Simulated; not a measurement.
Zn2SeS:

```xyz
4
Lattice="1.9537 1.1280 6.3837 -1.9537 1.1280 6.3837 0.0000 -2.2560 6.3837" Properties=species:S:1:pos:R:3 pbc="T T T"
Se    0.0000    0.0000   11.9603
Zn    0.0000    0.0000    9.5061
Zn    0.0000    0.0000    0.0717
S     0.0000    0.0000    2.4006
```

The cell comes from a database or a generator and needn't be the stable form of this composition.

Base run:

| Quantity | Value |
| --- | --- |
| Program | unnamed code |
| Functional | PBEsol |
| Potentials or basis | all-electron LAPW, scalar-relativistic |
| Cutoff | 322 eV |
| Density cutoff | 1287 eV |
| Basis error allowed | 0.001 eV/atom |
| k mesh | 8 × 8 × 8 |
| Occupations | fermi-dirac, width 0.05 eV |
| Spin | no spin polarisation |

Its results: band gap on the k mesh 1.37 eV, direct; pressure -1.2 GPa; largest force 0.018 eV/Å.

Q: The run is repeated on the same cell with these changes: functional from PBEsol to LDA; basis error allowed from 0.001 eV/atom to 0.002 eV/atom. What comes out?

A: Band gap on the k mesh 1.25 eV, direct; pressure -3.6 GPa; largest force 0.013 eV/Å.

Not every run made on this cell is shown here.

Wall times with 4 atoms in the input: LDA band structure, 86 s on 2 threads of Arm Neoverse V1; PBEsol single point, 1.8 min on 2 threads of AMD EPYC 7R43 (Zen 3). Each time covers all that its run computed. The hosts were shared, and the program was a development build.
